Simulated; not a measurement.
Settings compared: K₂OsCl₆

The input file (plane waves):

```yaml
crystal:
  lattice:
    - [0.0, 4.81958, 4.81958]
    - [4.81958, 0.0, 4.81958]
    - [4.81958, 4.81958, 0.0]
  atoms:
    - { symbol: K, position: [0.25, 0.25, 0.25] }
    - { symbol: K, position: [0.75, 0.75, 0.75] }
    - { symbol: Os, position: [0.0, 0.0, 0.0] }
    - { symbol: Cl, position: [0.757, 0.243, 0.243] }
    - { symbol: Cl, position: [0.243, 0.757, 0.243] }
    - { symbol: Cl, position: [0.243, 0.757, 0.757] }
    - { symbol: Cl, position: [0.757, 0.243, 0.757] }
    - { symbol: Cl, position: [0.243, 0.243, 0.757] }
    - { symbol: Cl, position: [0.757, 0.757, 0.243] }
  symmetry: { tolerance: 0.0003 }
kpoints:
  mp_grid: { grid: [3, 3, 3], shift: [0, 0, 0] }
magnetization:
  spin_polarized: false
scf:
  occupations: { method: fermi_dirac }
hamiltonian:
  pseudopotentials: { kind: paw }
  xc: pbe
basis:
  ecutwfc: 420
output:
  forces: true
  stress: true
  eigenvalues: true
```

Run with:

```bash
dft run input.yaml --threads 1 --pin off --max-ram 2560MiB --backend cpu --events-out ev --progress --plain --runs-dir out
```

Origin of the cell: a database entry, scaled a little.

The smearing width isn't typed, so it takes its default of 0.1 eV.

Output of this run (shortened):

```
Pseudopotentials: kind: paw
Pseudopotential: K, paw, valence charge 9, recommended cutoff 420 eV (normal), K.paw
Pseudopotential: Os, paw, valence charge 16, recommended cutoff 420 eV (normal), Os.paw
Pseudopotential: Cl, paw, valence charge 7, recommended cutoff 420 eV (normal), Cl.paw
Functional definition: PBE
  exchange = pbe_x(kappa = kappa, mu = beta*pi^2/3)
  correlation = pbe_c(beta = beta)
Crystal: 9 atoms, lattice volume = 223.902 Å³
Basis set: ecut = 420 eV, 4381 PW (Γ), exchange–correlation on 96×96×96 points (8 copies of the dense FFT grid, shifted against one another)
Bands: 47, of which v1, the nominal top of the filled ones, is band 38 counted from 1 (37 counted from 0)
Symmetry: 48 space group operations
Space group: Fm-3m (ITA 225), of the structure as read, at distance tolerance 1.8e-3 Å
[… 7 lines left out …]
Initial density: superposition of atomic densities (neutral atoms: chi_scale 0, normalization atom), corrected by the library's trained network
Functional: x = pbe(κ = 0.804, μ = 0.219515), c = pbe(β = 0.066725)
SCF iter   1: F=—  HF=-20947.401808 eV  Δρ=1.07e-3  dr2=2.31e-3  defer=3
SCF iter   2: F=—  HF=-20947.404790 eV  Δρ=5.52e-4  dr2=1.71e-3  defer=3
SCF iter   3: F=—  HF=-20947.404619 eV  Δρ=4.67e-4  dr2=1.03e-3  defer=3
SCF iter   4: F=—  HF=-20947.404570 eV  Δρ=3.61e-4  dr2=6.56e-4  defer=3
SCF iter   5: F=—  HF=-20947.404469 eV  Δρ=1.55e-4  dr2=3.65e-5  defer=3
SCF iter   6: F=—  HF=-20947.404261 eV  Δρ=4.34e-5  dr2=1.09e-5  defer=3
SCF iter   7: F=—  HF=-20947.404259 eV  Δρ=9.39e-6  dr2=3.42e-7  defer=3
SCF iter   8: F=-20947.404259 eV  HF=-20947.404259 eV  Δρ=1.05e-6  dr2=4.76e-9
SCF 1 converged in 8 iterations: F = -20947.404259 eV  dr2 = 4.76e-9
SCF converged after 8 iterations
Free energy (F): -20947.404259 eV
Harris-Foulkes:  -20947.404259 eV  (|F-HF|=3.57e-9)
Internal energy: -20947.140549 eV  (E = F + TS)
E sigma→0 (E₀):  -20947.272404 eV
Entropy (-TS):   -0.263711 eV (-29.301 meV/atom)
Fermi energy:    4.754149 eV
--- Per-component energies (eV) ---
  E_band       = -657.660308
  E_kinetic    = 2037.988320
  E_local      = -4990.123628  (includes V_loc(G=0)·N_el)
  E_nonlocal   = 193.995029
  E_hartree    = 1846.212143
  E_xc         = -1178.738481
  E_vxc        = -1344.458069  (∫ρ·V_xc dr)
  E_paw        = -14530.528264  (= ΣΔE_a)
  E_vpaw       = -247.490043  (= ΣTr[D̂ρ^β])
  E_aug_tail   = 0.000472  (compensation charges beyond the density's cutoff)
  E_ewald      = -4325.946139
  E_smearing   = -0.263711  (= −TS)
  Σ components = -20947.404259   (vs F -20947.404259, Δ=0.00e0)
--- Forces (eV/Å), atoms counted from 1 ---
  atom   1  K     -0.000000     0.000000     0.000000
  atom   2  K     -0.000000     0.000000     0.000000
  atom   3  Os     0.000000    -0.000000     0.000000
  atom   4  Cl    -0.111629    -0.000000     0.000000
  atom   5  Cl     0.000000    -0.111629     0.000000
  atom   6  Cl     0.111629    -0.000000     0.000000
  atom   7  Cl    -0.000000     0.111629    -0.000000
  atom   8  Cl     0.000000     0.000000    -0.111629
  atom   9  Cl     0.000000    -0.000000     0.111629
  max |Σ_I F_I| component: 4.16e-17 eV/Å
--- Stress (GPa, compression-positive) ---
        1.306651       0.000000       0.000000
       -0.000000       1.306651      -0.000000
       -0.000000       0.000000       1.306651
  P = ⅓ Tr σ = 1.3067 GPa (13.067 kbar)
```

The same input was run again with these changes:

1. `scf.initial_density.chi_scale` default → 0.3
2. `basis.xc_grid` default → 4; `magnetization` { spin_polarized: false } → { spin_polarized: true } (starts: small); `crystal.symmetry` { tolerance: 0.0003 } → { detect: false }; typed moments: K1 0.2, K2 0.2, Os3 0.2, Cl4 0.2, Cl5 0.2, Cl6 0.2, Cl7 0.2, Cl8 0.2, Cl9 0.2
3. `crystal.symmetry` { tolerance: 0.0003 } → { detect: false }; `scf.initial_density.chi_scale` default → 0.0
4. `scf.max_iter` default → 2

```csv
run,end,SCF iterations,P (GPa),max force component (eV/Å),gap on mesh (eV),moment (μB),ΔE(σ→0) (meV/atom)
base,converged,8,1.31,0.112,none,–,0
1,converged,12,1.31,0.112,none,–,0.00
2,converged,12,1.71,0.085,none,1.99,-24.78
3,converged,10,1.31,0.112,none,–,0.00
4,SCF not converged,2,–,–,–,–,–
```

Energies are compared only where functional, datasets, charge and starting cell are the same.

Caveats of the base run: no moments, though an odd count or open d shells may carry them; no spin-orbit coupling, though heavy elements are present; the k mesh is coarse if the cell is a metal.

Run 2: one start, so the magnetic state may not be the lowest.

Time of the base run: 3.7 s on 1 thread of Arm Neoverse V1 (shared host), peak memory 0.45 GiB, from the program's own first density.
